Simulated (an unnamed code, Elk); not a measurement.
Core levels against volume in CuCl

```
CELL_PARAMETERS angstrom
1.90530 1.10002 3.05433
-1.90530 1.10002 3.05433
0.00000 -2.20005 3.05433
ATOMIC_POSITIONS crystal
Cu 0.01131 0.01131 0.01131
Cl 0.75569 0.75569 0.75569
```

Atoms are numbered in the order listed.

The cell is the one relaxed in the Materials Project (mp-22914), not relaxed further here; entries there can be hypothetical.

These are results of DFT, PBE, all-electron APW+lo, Dirac cores, scalar-relativistic bands in Elk 11.2.3 with local patches, not measurements.

The runs use a Γ-centred 8×8×8 k mesh, Fermi–Dirac smearing of 0.0272 eV, R·Kmax = 8 on the mean sphere radius, lmax = 10, no spin polarisation; local orbitals for empty d or f shells were added to the species files; the unnamed code's LAPW agrees with Elk's plain run of this crystal within 0.15 eV in the gap (where the two part, Elk's levels and gaps are left out).

The cell is scaled evenly. Fractional coordinates are held (clamped ions).

Sphere radii are held at Cu 2.09, Cl 1.92 bohr; cores are solved by the Dirac equation on point nuclei.

Only quantities that a quadratic follows smoothly over the whole series are listed; rougher ones are left out.

```tsv
ln(V/Vcell)	Cu 3s below the valence top (eV)	Cl 2p3/2 below the valence top (eV)
-0.0619	111.397	186.299
-0.0202	111.248	186.202
-0.0101	111.214	186.179
0.0000	111.181	186.155
0.0100	111.149	186.133
0.0198	111.118	186.110
0.0392	111.059	186.065
0.0583	111.002	186.019
```

Fit the series: how does the valence top move against each core level?

Least-squares fits y = p0 + p1 x + p2 x² to the rows give Cu 3s below the valence top (eV): p1 = -3.27, p2 = 3.5; Cl 2p3/2 below the valence top (eV): p1 = -2.32, p2 = -0.19. Were the core levels fixed on an absolute scale, p1 would be the deformation potential of the valence top; they shift too, and differently on each atom.

One run, at ln(V/Vcell) = -0.0408, is withheld. Predict its row.

The fits give 111.320, 186.250; the run gave 111.320, 186.250.

Wall time of the runs with 2 atoms in the input: unnamed code, 31 s. They ran on one thread of Arm Neoverse N1 or Arm Neoverse V2 (where recorded). Some hosts were shared, and the unnamed code was a development build.
